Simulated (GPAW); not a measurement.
# MgAl2C2 in GPAW: the effect of functional

The system is MgAl2C2.

```
CELL_PARAMETERS angstrom
3.37700 0.00000 0.00000
-1.68850 2.92457 0.00000
0.00000 0.00000 5.81700
ATOMIC_POSITIONS crystal
Al 0.66667 0.33333 0.62270
Al 0.33333 0.66667 0.37730
Mg 0.00000 0.00000 0.00000
C 0.66667 0.33333 0.26540
C 0.33333 0.66667 0.73460
```

Alike in all runs:

```yaml
Program: GPAW 26.7.0
Task: band structure
Cutoff: 800 eV
Basis: pw
k_mesh: 7 × 7 × 4
Occupations: fermi-dirac, width 0.05 eV
Spin: no spin polarisation
```

```csv
functional,potentials or basis,gap on the mesh (eV),pressure (GPa),largest force (eV/Å)
LDA,the program's PAW data sets (release 1.2.1) made for this functional,?,?,?
PBE,GPAW PAW data sets (gpaw-data 1.2.1),1.65,3.5,3.10
PBEsol,PAW data sets generated in the run's folder for this functional,1.58,1.1,3.07
RPBE,the program's PAW data sets (release 1.2.1) made for this functional,1.66,6.7,3.13
revPBE,the program's PAW data sets (release 1.2.1) made for this functional,1.66,6.0,3.12
BLYP,PAW data sets generated in the run's folder for this functional,1.95,5.2,3.15
```

Problem. What does the run with functional LDA give?

Solution. gap on the mesh 1.63 eV; pressure -3.2 GPa; largest force 3.03 eV/Å.

Caveats: forces of over 1 eV/Å show positions far from the minimum, so gaps and moduli don't describe the material at rest.

A k mesh can miss the band edges.

Wall-clock times with 5 atoms in the input: revPBE band structure, 1.7 min; PBEsol band structure, 1.7 min; BLYP band structure, 1.8 min; PBE band structure, 1.8 min; RPBE band structure, 1.8 min; LDA band structure, 1.8 min. They ran on one thread of AMD EPYC 7R43 (Zen 3). This isn't a like-for-like benchmark. The hosts were shared with other jobs, which can slow a run.
